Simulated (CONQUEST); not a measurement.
GeSe in CONQUEST: convergence with k mesh

GeSe:

```
Se Ge
1.0
     3.82000    0.00000    0.00000
     0.00000    4.38000    0.00000
     0.00000    0.00000   10.79000
Se Ge
4 4
Direct
  0.23378 0.47952 0.14556
  0.25853 0.99399 0.63087
  0.75115 0.99279 0.35637
  0.76812 0.45641 0.85332
  0.25184 0.11315 0.88262
  0.22468 0.40301 0.36950
  0.73262 0.63543 0.62707
  0.79009 0.88890 0.12510
```

The cell isn't the ideal one: atoms moved at random.

- Program: CONQUEST 1.3
- Task: convergence study
- Functional: LDA
- Potentials or basis: PseudoDojo NC LDA, SZP, grid cutoff 120 Ha
- k mesh: 1 × 1 × 1
- Occupations: fermi-dirac, width 0.05 eV
- Spin: no spin polarisation

These are the settings of the first run; the series varies k mesh, with any setting tied to it.

Hardware: 1 thread of Intel(R) Xeon(R) Platinum 8375C CPU @ 2.90GHz (Ice Lake) (shared host).

Question: The values tried are 1 × 1 × 1, 2 × 2 × 1, 3 × 2 × 1, 3 × 3 × 1, 4 × 4 × 2, 5 × 5 × 2, 6 × 5 × 2, 7 × 6 × 3, 9 × 8 × 3, 10 × 9 × 4, loosest first. From which on does the energy stay within 1 meV/atom of the tightest run that finished?

Answer: From 7 × 6 × 3 on.

```
    k mesh  energy less the tightest run, at zero smearing (meV/atom)  pressure (GPa)  largest force (eV/Å)  gap on the mesh (eV)  SCF cycles  CPU time (s)  peak memory (GiB)
 1 × 1 × 1                                                     964.05           16.69                 4.881                 0.539          11            36               0.96
 2 × 2 × 1                                                     166.57            5.67                 1.428                 0.773          11            38               0.95
 3 × 2 × 1                                                      58.19            4.87                 1.790                 0.793          10            38               0.96
 3 × 3 × 1                                                      59.64            5.29                 1.901                 0.566           9            39               0.96
 4 × 4 × 2                                                      -5.20            4.31                 2.247                 0.814           9            56               0.96
 5 × 5 × 2                                                       2.21            4.42                 2.281                 0.554           9            60               0.96
 6 × 5 × 2                                                       3.97            4.47                 2.303                 0.618           9            57               0.96
 7 × 6 × 3                                                      -0.18            4.38                 2.331                 0.562           9            85               0.96
 9 × 8 × 3                                                       0.46            4.39                 2.334                 0.566           9           120               0.95
10 × 9 × 4                                                       0.00            4.38                 2.337                 0.545           9           170               0.95
```

Against the tightest run, the pressure stays within 0.1 GPa from 4 × 4 × 2 on; the largest force stays within 0.005 eV/Å from 9 × 8 × 3 on. Not settled before the last step: the gap on the mesh (to 0.01 eV). Meshes of other sizes hit other points, so gaps and Fermi surfaces needn't settle smoothly. The tightest run that finished is the yardstick and may itself not be fully converged.

Caveat, for the tightest run too: the atomic basis is small; an odd mesh through Γ misses points on the zone boundary, where band edges often lie; the basis of atomic orbitals isn't converged, which shifts pressures, moduli and gaps.
